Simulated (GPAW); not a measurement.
Runs of GPAW 26.7.0 on Ag. The structure is cubic, space group Fm-3m (No. 225). The conventional cell has a = 4.085 Å, b = 4.085 Å, c = 4.085 Å, α = 90.00°, β = 90.00°, γ = 90.00°. Ag (site symmetry m-3m) has 12 Ag at 2.89 Å as nearest neighbours. 

| task | level | potentials or basis | cell | cutoff (eV) | smearing | maxiter | eigensolver | convergence | supercell | supercell k mesh | other keys | gap on the mesh (eV) | pressure (GPa) | relaxed volume (Å³/atom) |
| --- | --- | --- | --- | --- | --- | --- | --- | --- | --- | --- | --- | --- | --- | --- |
| single point | PBE | GPAW PAW data sets (gpaw-data 1.2.1), pw | as given | 600 | gaussian 0.05 eV | 150 | - | - | - | - | - | none | 4.2 | - |
| phonons | OLYP+D4 | PAW data sets generated in the run's folder for this functional, pw | relaxed | 510 | fermi-dirac 0.05 eV | 50 | davidson | density=1e-06 eigenstates=1e-09 | 2 × 2 × 2 | 6 × 6 × 6 | several, not listed | none | 0.0 | - |
| relaxation of cell and atoms | revPBE+D4 | the program's PAW data sets (release 1.2.1) made for this functional, pw | relaxed | 600 | fermi-dirac 0.05 eV | 150 | - | density=1e-05 forces=0.0001 | - | - | - | none | 0.0 | (a) |
| relaxation of cell and atoms | RPBE+D4 | the program's PAW data sets (release 1.2.1) made for this functional, pw | relaxed | 600 | fermi-dirac 0.05 eV | 150 | - | density=1e-05 forces=0.0001 | - | - | - | none | -0.1 | 16.88 |
| single point | RPBE | the program's PAW data sets (release 1.2.1) made for this functional, pw | as given | 600 | gaussian 0.05 eV | 150 | - | - | - | - | - | none | 8.3 | - |
| relaxation of cell and atoms | BLYP+D3(BJ) | PAW data sets generated in the run's folder for this functional, pw | relaxed | 600 | fermi-dirac 0.05 eV | 150 | davidson | density=1e-05 forces=0.0001 | - | - | - | none | 0.0 | 16.88 |
| relaxation of cell and atoms | revPBE+D3(BJ) | the program's PAW data sets (release 1.2.1) made for this functional, pw | relaxed | 600 | fermi-dirac 0.05 eV | 150 | - | density=1e-05 forces=0.0001 | - | - | - | none | 0.2 | 16.46 |
| single point | PBE | GPAW PAW data sets (gpaw-data 1.2.1), pw | as given | 600 | gaussian 0.028 eV | 150 | - | - | - | - | - | none | 4.2 | - |

Alike in all rows: no spin polarisation; k mesh 11 × 11 × 11.

Task: Estimate the missing entries.

Result: (a) 16.83.

Caveats: pairwise dispersion overbinds metals, which lowers pressure and volume (some runs); the real-space grid changes only in steps as the cell moves (some runs); the cutoff is short for stress and forces, so pressures can be off by a GPa or more (some runs); phonon bands are interpolated from a small supercell (some runs).

A k mesh can miss the band edges, and the runs leave out spin-orbit coupling on Ag.

A gap of «none» marks a metal or a gap under the smearing width.

Wall time of the runs: RPBE single point, 14 s; PBE single point (2 runs), 14 s each; BLYP+D3(BJ) cell relaxation, 40 s; RPBE+D4 cell relaxation, 41 s; revPBE+D3(BJ) cell relaxation, 42 s; revPBE+D4 cell relaxation, 43 s; OLYP+D4 phonon run, 32 min. They ran on one thread of Arm Neoverse N1 or Arm Neoverse V1. The times give a sense of scale, and aren't a controlled comparison. The hosts were shared with other jobs.
